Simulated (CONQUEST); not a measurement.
Runs of CONQUEST 1.3 on P2Ru. It takes space group Pnnm (No. 58, orthorhombic). The conventional cell has a = 5.117 Å, b = 5.891 Å, c = 2.871 Å, α = 90.00°, β = 90.00°, γ = 90.00°. Ru (site symmetry 2/m) is surrounded by 6 P at 2.35 to 2.37 Å. P (site symmetry m) has 1 P at 2.23 Å and 3 Ru at 2.35 to 2.37 Å as nearest neighbours. 

```csv
k mesh,mesh quality,gap on the mesh (eV),pressure (GPa),largest force (eV/Å)
7 × 4 × 4,not flagged,0.56,11.2,0.42
8 × 5 × 4,not flagged,(b),11.2,0.42
9 × 5 × 5,not flagged,0.67,11.2,0.42
5 × 3 × 3,coarse,0.73,11.2,0.41
11 × 7 × 6,not flagged,(a),11.2,0.42
```

Alike in all rows: task single point; level PBE; potentials or basis PseudoDojo NC PBE, SZP, grid cutoff 120 Ha; no spin polarisation; cell as given; smearing fermi-dirac 0.05 eV.

Task: Estimate the missing entries.

Result: (a) 0.57; (b) 0.47.

Caveats: some runs use coarse meshes; the atomic basis is small; an odd mesh through Γ misses points on the zone boundary, where band edges often lie; the basis of atomic orbitals isn't converged, which shifts pressures, moduli and gaps.

A k mesh can miss the band edges, and the runs leave out spin-orbit coupling on Ru.

Time and hardware: 5 timed runs behind this (PBE single point) took 1.7 to 4.3 min of wall time each (median 2.4 min), on one thread of AMD EPYC (Zen 3). Launch command: `OMP_NUM_THREADS=1 Conquest`. The hosts were shared, so the times are rough.
